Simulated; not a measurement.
Structure: an 8-atom cell of VCu3Se4 (P-43m) from a materials database, at its r2SCAN minimum. The symmetry is P-43m (No. 215, cubic); a = 5.581 Å in the conventional setting, 21.73 Å³ an atom. Around V lie 4 Se at 2.35 Å; around Cu lie 4 Se at 2.39 Å; around Se lie 1 V at 2.35 Å and 3 Cu at 2.39 Å.

```
CELL_PARAMETERS angstrom
5.58069 0.00000 0.00000
0.00000 5.58069 0.00000
0.00000 0.00000 5.58069
ATOMIC_POSITIONS crystal
V 0.00000 0.00000 0.00000
Cu 0.00000 0.50000 0.00000
Cu 0.00000 0.00000 0.50000
Cu 0.50000 0.00000 0.00000
Se 0.24283 0.24283 0.24283
Se 0.75717 0.75717 0.24283
Se 0.24283 0.75717 0.75717
Se 0.75717 0.24283 0.75717
```

3 runs of the program on this cell differ in the functional (and in the settings that go with it). Levels are in eV from each run's valence top; v1 is the last filled band, c1 the first empty one.

Run A, mean stress +0.5 GPa (compression positive):
```tsv
point	v2	v1	c1	c2
Γ	-0.77	-0.77	1.87	1.87
X	-0.68	-0.68	1.73	2.04
M	-1.10	-0.17	1.83	2.04
R	0.00	0.00	2.43	2.43
```

Run B, mean stress +2.1 GPa (compression positive):
```tsv
point	v2	v1	c1	c2
Γ	-0.58	-0.58	0.95	0.95
X	-0.57	-0.57	0.84	1.11
M	-0.93	-0.18	1.08	1.18
R	0.00	0.00	1.49	1.49
```

Run C, mean stress +0.3 GPa (compression positive):
```tsv
point	v2	v1	c1	c2
Γ	-0.79	-0.79	2.58	2.58
X	-0.69	-0.69	2.44	2.73
M	-1.13	-0.18	2.52	2.76
R	0.00	0.00	3.15	3.15
```

Q: Match the runs to PBE, HSE06, PBE0.

A: A is HSE06, B is PBE, C is PBE0. In order of the gap: PBE 0.84, HSE06 1.73, PBE0 2.44 eV.

The values are computed, spin-unpolarised, and not measurements.

The runs are scalar-relativistic, without spin-orbit coupling.

The stress of a hybrid is loosely converged in these runs.

The meshes of the hybrids are coarse, so their gaps aren't converged to the digits shown.

Wall-clock times with 8 atoms in the input: PBE relaxation, 19 s; PBE band structure, 23 s; r2SCAN relaxation, 35 s; HSE06 single point, 4 min; PBE0 single point, 4 min. They ran on 4 threads of Arm Neoverse V1. Launch command: `dft run input.yaml --threads 4 --pin off --max-ram 5529MiB --backend cpu --events-out ev --progress --plain --runs-dir out`. The times give a sense of scale, and aren't a controlled comparison. The hosts were shared with other jobs. The program was a development build.
